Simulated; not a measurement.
input.yaml

```yaml
crystal:
  lattice:
    - [3.3090008396, 0.0, 0.0]
    - [-1.6545004198, 2.8656787882, 0.0]
    - [0.0, 0.0, 5.2733]
  atoms:
    - { symbol: Sc, position: [0.3333333333, 0.6666666667, 0.25], spin: 1.0 }
    - { symbol: Sc, position: [0.6666666667, 0.3333333333, 0.75], spin: 1.0 }
hamiltonian:
  xc: blyp
  pseudopotentials:
    kind: paw
    paw:
      Sc: "pseudopotentials/Sc.paw"
basis:
  ecutwfc: 420
  fft_grid_basis: typed
kpoints:
  mp_grid: { grid: [11, 11, 6], shift: [0, 0, 0] }
magnetization:
  spin_polarized: true
scf:
  occupations: { method: fermi_dirac, width: 0.05 }
relax:
  max_steps: 60
  f_tol: 0.01
  cell: {}
```

Terminal output

```
Engine: dft, aarch64-unknown-linux-gnu
Pseudopotentials: kind: paw
Pseudopotential: Sc, paw, valence charge 11, recommended cutoff 420 eV (normal) 
Functional definition: BLYP
  parameter beta = 0.0042
  parameter a = 0.04918
  parameter b = 0.132
  parameter c = 0.2533
  parameter d = 0.349
  exchange = b88_x(beta = beta)
  correlation = lyp_c(a = a, b = b, c = c, d = d)
Crystal: 2 atoms, lattice volume = 50.004 Å³
Basis set: ecut = 420 eV, 989 PW (Γ), exchange–correlation on 48×48×72 points (8 copies of the dense FFT grid, shifted against one another)
Bands: 16, of which v1, the nominal top of the filled ones, is band 11 counted from 1 (10 counted from 0)
Symmetry: 24 space group operations
Space group: P63/mmc (ITA 194), of the structure as read, at distance tolerance 3.7e-5 Å
Magnetic group: BNS 194.263 (UNI 1493), of the structure as read, at distance tolerance 3.7e-5 Å
k-points: 64 of 726
Non-local potential: Sc, projectors of the file, l = 0: 3, l = 1: 2, l = 2: 3, l = 3: 1
PAW form: soft (Blöchl's): semilocal exchange-correlation on the pseudo side does not see the compensation charge
PAW frozen core: Sc, regenerated for the run's functional, and the local potential with it (the file was generated under x = pbe(κ = 0.804, μ = 0.2195149727645171), c = pbe(β = 0.06672455060314922))
PAW one-centre angular grid: Sc, 590 points (default); XC on 64 Gauss nodes
Initial density: superposition of atomic densities (chi_scale 0.1, normalization cell)
Starting moments: Σ|m| = 2 μB on 2 of 2 sites
Initial wavefunctions: pseudopotential atomic-orbital guess
Functional: x = b88, c = lyp
iter 1 solved again at ethr=6.20e-4 eV; its pass at ethr=3.10e-3 eV (dr2=1.36e-1 eV) is discarded
SCF iter   1: F=—  HF=-4283.136331 eV  |F-HF|=—  |Δ(HF+E_count)|=         —  Δρ=2.79e-2 (↑2.79e-2 ↓1.64e-2)  dr2=1.36e-1  dr2_m=2.18e-1  M=1.341 μB ∫|m|=1.341 μB  β_m=0.30  ethr=6.20e-4  ⟨swp⟩=1.0  Hψ=11293  notcnv=0
Mixer restart at iter 1: flushing history
...
SCF iter   1: F=—  HF=-4283.581832 eV  |F-HF|=—  |Δ(HF+E_count)|=         —  Δρ=8.95e-6 (↑8.93e-6 ↓8.95e-6)  dr2=1.36e-8  dr2_m=3.70e-11  M=0.000 μB ∫|m|=0.000 μB  β_m=0.65  ethr=1.54e-9  ⟨swp⟩=3.0  Hψ=14241  notcnv=0
SCF iter   2: F=—  HF=-4283.581832 eV  |F-HF|=—  |Δ(HF+E_count)|=   8.44e-7  Δρ=3.14e-6 (↑3.14e-6 ↓3.13e-6)  dr2=1.74e-9  dr2_m=2.19e-11  M=0.000 μB ∫|m|=0.000 μB  β_m=0.63  ethr=6.17e-11  ⟨swp⟩=2.9  Hψ=3580  notcnv=0
SCF iter   3: F=—  HF=-4283.581833 eV  |F-HF|=—  |Δ(HF+E_count)|=   1.22e-7  Δρ=3.18e-7 (↑3.18e-7 ↓2.95e-7)  dr2=2.79e-11  dr2_m=1.11e-11  M=0.000 μB ∫|m|=0.000 μB  β_m=0.72  ethr=7.92e-12  ⟨swp⟩=2.6  Hψ=3424  notcnv=0
SCF iter   4: F=-4283.581833 eV  HF=-4283.581833 eV  |F-HF|=1.64e-11  |Δ(HF+E_count)|=  7.21e-10  Δρ=1.03e-7 (↑9.85e-8 ↓1.03e-7)  dr2=7.52e-13  dr2_m=4.25e-12  M=0.000 μB ∫|m|=0.000 μB  ethr=1.00e-12  ⟨swp⟩=3.0  Hψ=7566  notcnv=0
the starting moments were not kept: the SCF closed with an absolute magnetisation of 2.3e-5 μB, where they sum to 2 μB in size (2 sites). That is at most 0.1 of that sum.
SCF 4 converged in 4 iterations: F = -4283.581833 eV  dr2 = 7.52e-13
relax step   4: F+E_penalty+E_count = -4283.58183261 eV  Δ(F+E_penalty+E_count) = +5.508e-6 eV  max|allowed force component| = 9.252e-18 eV/Å  Δτ_max = 0.0000 Å  P = +0.039 GPa  Ω = 49.935 Å³  stress off target by 4.41e-2 GPa  SCF on the basis re-selected at this cell (its energy is not comparable with the rows above)  (4 SCF iters)
basis re-selected at this cell: Δ(F+E_penalty+E_count) = +5.508e-6 eV, ΔP = -0.000 GPa vs the last step (what re-selecting the basis moved, of the pressure what is left beyond the Pulay correction that the steps carried, after the strain that the cell walked since its last selection, with what the two solves' SCF thresholds leave and, on support functions, any second-order correction that the steps lacked; it is no measure of the basis error at this ecutwfc). This SCF's stress stands 4.41e-2 GPa from its target on what of the cell is left free (relax.cell.stress_tol is 5.00e-2 GPa) and its largest allowed force component is 9.25e-18 eV/Å (relax.f_tol is 1.00e-2 eV/Å): within both
SCF converged after 4 iterations
Magnetization: 0.0000 μB (11.0000 up, 11.0000 down)
Absolute magnetization: 0.0000 μB (∫|ρ↑−ρ↓|, with the PAW one-centre terms)
Spin contamination: 0.0000 ħ² per cell (⟨S²⟩ above its minimum at these occupations)
Per-site moments (μB) at R_I (Å): [(7.631120894958702e-6, 1.3307514848823307), (7.631120895081417e-6, 1.3307514848823307)]
Free energy (F): -4283.581833 eV
Harris-Foulkes:  -4283.581833 eV  (|F-HF|=1.64e-11)
Internal energy: -4283.548636 eV  (E = F + TS)
E sigma→0 (E₀):  -4283.565234 eV
Entropy (-TS):   -0.033197 eV (-16.598 meV/atom)
Fermi energy:    9.538424 eV
--- Per-component energies (eV) ---
  E_band       = -331.626240
  E_kinetic    = 520.902195
  E_local      = -1704.019816  (includes V_loc(G=0)·N_el)
  E_nonlocal   = 168.068275
  E_hartree    = 583.980242
  E_xc         = -204.310126
  E_vxc        = -252.673429  (∫ρ·V_xc dr)
  E_paw        = -1927.123988  (= ΣΔE_a)
  E_vpaw       = -231.863969  (= ΣTr[D̂ρ^β])
  E_aug_tail   = 0.000020  (compensation charges beyond the density's cutoff)
  E_ewald      = -1721.080509
  E_core_change = 0.035072  (= ΣΔE_core)
  E_smearing   = -0.033197  (= −TS)
  E_closure    = 0.000000  (closes the sum)
  Σ components = -4283.581833   (vs F -4283.581833, Δ=0.00e0)
--- Forces (eV/Å), atoms counted from 1 ---
  atom   1  Sc    -0.00000000     0.00000000     0.00000000
  atom   2  Sc     0.00000000     0.00000000     0.00000000
  max |Σ_I F_I| component: 4.63e-18 eV/Å
--- Stress (GPa, compression-positive) ---
        0.036102      -0.000000       0.000000
       -0.000000       0.036102       0.000000
        0.000000       0.000000       0.044070
  P = ⅓ Tr σ = 0.0388 GPa (0.388 kbar)
--- Relaxed structure (3 steps of the walk, 3 accepted, 1 SCFs on fresh bases) ---
  F+E_penalty+E_count = -4283.58183261 eV   max|allowed force component| = 9.252e-18 eV/Å   (the final SCF, on the basis selected at the relaxed cell)
  cell:  # Å, volume = 49.9352 Å³
    - [3.338264163499181, -3.171342705998902e-34, 6.103707371097361e-19]
    - [-1.6691320817495905, 2.8910215701334994, -3.0518536855486796e-19]
    - [9.727008737812794e-19, 1.8377908457241726e-34, 5.174097429059731]
  atoms:
    - { symbol: Sc, position: [0.3333333333333333, 0.6666666666666666, 0.25] }
    - { symbol: Sc, position: [0.6666666666666666, 0.3333333333333333, 0.75] }
```

Run time: the BLYP relaxation behind this (2 atoms in its input) needed 7 s of wall time on 4 threads (processor not recorded). The program was a development build.
